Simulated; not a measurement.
Something may be wrong with this calculation of SrNbO3.

File input.yaml:

```yaml
crystal:
  lattice:
    - [4.0696897567, 0.0, 0.0]
    - [0.0, 4.0696897567, 0.0]
    - [0.0, 0.0, 3.9069021664]
  atoms:
    - { symbol: NBx, position: [0.0, 0.0, 0.0] }
    - { symbol: Sr, position: [0.5, 0.5, 0.5] }
    - { symbol: O, position: [0.5, 0.0, 0.0] }
    - { symbol: O, position: [0.0, 0.0, 0.5] }
    - { symbol: O, position: [0.0, 0.5, 0.0] }
hamiltonian:
  xc: pbesol
  pseudopotentials: { kind: paw }
kpoints:
  mp_grid: { grid: [6, 6, 6] }
scf:
  occupations: { method: fermi_dirac, width: 0.05 }
  max_iter: 100
output:
  forces: true
  stress: true
  eigenvalues: true
```

Potentials or basis: built-in PAW.

The run is started by

```console
$ dft run input.yaml --threads 2 --pin off --max-ram 5632MiB --backend cpu --events-out ev --progress --plain --runs-dir out
```

Output:

```text
Error: YAML parse error: error: line 7 column 17: `NBx` is not an element symbol (H … Og, case-exact)
 --> <input>:7:17
  |
5 |     - [0.0, 0.0, 3.9069021664]
6 |   atoms:
7 |     - { symbol: NBx, position: [0.0, 0.0, 0.0] }
  |                 ^ `NBx` is not an element symbol (H … Og, case-exact)
8 |     - { symbol: Sr, position: [0.5, 0.5, 0.5] }
9 |     - { symbol: O, position: [0.5, 0.0, 0.0] }
  |
```

Question: How did it end, and where is the flaw?

Answer: The program refused the input. The input holds a flaw that was put in on purpose: an unknown element (crystal.atoms[0].symbol = NBx).

Run time: the PBEsol single point behind this (5 atoms in its input) lasted 0.09 s of wall time on 2 threads of Intel Xeon at 2.5 GHz (Skylake/Cascade Lake). The host was shared, and the program was a development build.
